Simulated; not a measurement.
Li2S: how strain makes field gradients

```xyz
3
Lattice="0.0000 2.8540 2.8540 2.8540 0.0000 2.8540 2.8540 2.8540 0.0000" Properties=species:S:1:pos:R:3 pbc="T T T"
Li    1.4270    1.4270    1.4270
Li    4.2810    4.2810    4.2810
S     0.0000    0.0000    0.0000
```

Atoms are numbered in the order listed.

The geometry is COD entry 1010874, unchecked; take it as a test cell.

These are results of an electronic-structure code, DFT, LDA, all-electron PAW with datasets made for the crystal, scalar-relativistic, not measurements.

The runs use a Γ-centred 7×7×7 k mesh, Fermi–Dirac smearing of 0.02 eV, cutoff 200 eV (chosen by the program for this cell), no spin polarisation.

The strain is applied along the Cartesian axes of the cell as listed (γ is the engineering shear, twice εxy = εyz = εzx). Fractional coordinates are held (clamped ions).

The columns are Cartesian components of the electric field gradient at the nuclei, in 10²¹ V/m².

Only quantities that a quadratic follows smoothly over the whole series are listed; rougher ones are left out.

| γ | Vxy at S3 |
| --- | --- |
| -0.0200 | -0.42 |
| -0.0100 | -0.21 |
| 0.0000 | 0.00 |
| 0.0200 | 0.40 |

(1) Fit the series and give the gradient–strain slopes.

(2) One run, at γ = 0.0100, is withheld. Predict its row.

Answers

(1) Least-squares fits y = p0 + p1 x + p2 x² to the rows give Vxy at S3: p1 = 20.5, p2 = -23. The slopes p1 are in 10²¹ V/m² per unit strain, for clamped ions.

(2) The fits give 0.20; the run gave 0.20.

Time and hardware: 5 timed runs behind this (inputs of 3 atoms) needed 3.2 to 4.5 s of wall time each (median 3.3 s), on one thread of Arm Neoverse V2. Launch command: `dft run input.yaml --threads 1 --pin off --max-ram 4096MiB --backend cpu --events-out ev --progress --plain --runs-dir out`. The hosts were shared, and the program was a development build.
